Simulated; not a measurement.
# How much do the gradients of Al5C3N depend on the method?

Cell: a structure deposited in the COD, its atoms then relaxed with PBE in this cell.

Space group P6_3mc (No. 186); a = 3.2810, c = 21.6700 Å, γ = 120.00°.

| site | Wyckoff | site symmetry | x | y | z |
| --- | --- | --- | --- | --- | --- |
| Al1 | 2a | 3m. | 0.0000 | 0.0000 | 0.1591 |
| Al3 | 2b | 3m. | 0.3333 | 0.6667 | 0.2626 |
| Al5 | 2b | 3m. | 0.3333 | 0.6667 | 0.0446 |
| Al7 | 2a | 3m. | 0.0000 | 0.0000 | 0.3476 |
| Al9 | 2b | 3m. | 0.3333 | 0.6667 | 0.4528 |
| C11 | 2a | 3m. | 0.0000 | 0.0000 | 0.0020 |
| C13 | 2a | 3m. | 0.0000 | 0.0000 | 0.2489 |
| C15 | 2b | 3m. | 0.3333 | 0.6667 | 0.3657 |
| N | 2b | 3m. | 0.3333 | 0.6667 | 0.1297 |

One atom of each set is listed.

First run. Method: Kohn–Sham DFT, PBE, plane waves and PAW, scalar-relativistic, 420 eV cutoff, Γ-centred 12×12×2 k-points, Fermi–Dirac smearing 0.05 eV.

```
site  V_zz (10²¹ V/m²)     η
 Al1             -2.17  0.00
 Al3              6.43  0.00
 Al5             -3.33  0.00
 Al7              4.19  0.00
 Al9             -4.66  0.00
 C11             -0.43  0.00
 C13              1.26  0.00
 C15              1.46  0.00
   N             -0.88  0.00
```

Second run. The same atoms and settings, except that the functional is r2SCAN, the cutoff is 500 eV, the mesh is 10×10×2 and the Fermi–Dirac smearing is 0.02 eV.

(1) What does the second run give?

Results:

(1) 

| site | V_zz | η | change of V_zz |
| --- | --- | --- | --- |
| Al1 | -2.18 | 0.00 | -0.01 |
| Al3 | 6.39 | 0.00 | -0.04 |
| Al5 | -3.32 | 0.00 | +0.01 |
| Al7 | 4.15 | 0.00 | -0.04 |
| Al9 | -4.72 | 0.00 | -0.06 |
| C11 | -0.48 | 0.00 | -0.05 |
| C13 | 1.30 | 0.00 | +0.04 |
| C15 | 1.47 | 0.00 | +0.01 |
| N | -0.98 | 0.00 | -0.10 |

The largest change of V_zz is on N, from -0.88 to -0.98. In per cent, |V_zz| changes by -1 to +1 on Al, +1 to +3 on C, +11 on N (all sites that start above 0.5).

The database positions were far from equilibrium, so the relaxed structure may not be the compound's real one.
For the second run: With these PAW files V_zz is typically within 2 to 3 % of all-electron values, but misses above 10 % occur on Al.

Time and hardware: of two timed runs behind this (inputs of 18 atoms), the shorter needed 46 s of wall time and the longer 1.8 min, on one thread of Intel Xeon 6975P-C (Granite Rapids). Launch command: `dft run input.yaml --threads 1 --pin off --max-ram 2560MiB --backend cpu --events-out ev --progress --plain --runs-dir out`. The hosts were shared, and the program was a development build.
